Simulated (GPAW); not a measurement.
Runs of GPAW 26.7.0 on Ba. The structure is cubic, space group Im-3m (No. 229). Conventional cell: a = 5.013 Å, b = 5.013 Å, c = 5.013 Å, α = 90.00°, β = 90.00°, γ = 90.00°. Around Ba (site symmetry m-3m) lie 8 Ba at 4.34 Å. 

| level | potentials or basis | eigensolver | gap on the mesh (eV) | pressure (GPa) | relaxed volume (Å³/atom) |
| --- | --- | --- | --- | --- | --- |
| revPBE | the program's PAW data sets (release 1.2.1) made for this functional, pw | - | none | 0.0 | 67.77 |
| BLYP | PAW data sets generated in the run's folder for this functional, pw | davidson | none | 0.0 | 67.02 |
| LDA | the program's PAW data sets (release 1.2.1) made for this functional, pw | - | none | 0.0 | (a) |
| RPBE | the program's PAW data sets (release 1.2.1) made for this functional, pw | - | none | 0.0 | (b) |
| r2SCAN | GPAW PAW data sets (gpaw-data 1.2.1), pw | - | none | 0.0 | 65.82 |
| PBEsol | PAW data sets generated in the run's folder for this functional, pw | - | none | 0.0 | 58.87 |
| SCAN | GPAW PAW data sets (gpaw-data 1.2.1), pw | - | none | 0.0 | 65.12 |

Alike in all rows: task relaxation of cell and atoms; no spin polarisation; cell relaxed; k mesh 7 × 7 × 7; cutoff (eV) 600; smearing fermi-dirac 0.05 eV.

Task: Fill in the values left out.

Result: (a) 54.81; (b) 69.07.

Caveats: the real-space grid changes only in steps as the cell moves; the PAW data sets were made with another functional, which shifts forces and pressure a little (some runs).

A k mesh can miss the band edges, and the runs leave out spin-orbit coupling on Ba.

A gap of «none» marks a metal or a gap under the smearing width.

Runs at the PBE level aren't shown here.

Wall time of the runs: PBEsol cell relaxation, 25 s; revPBE cell relaxation, 25 s; BLYP cell relaxation, 25 s; RPBE cell relaxation, 25 s; LDA cell relaxation, 26 s; r2SCAN cell relaxation, 93 s; SCAN cell relaxation, 1.7 min. They ran on one thread of Arm Neoverse V1. This isn't a like-for-like benchmark. The hosts were shared, so the times are rough.
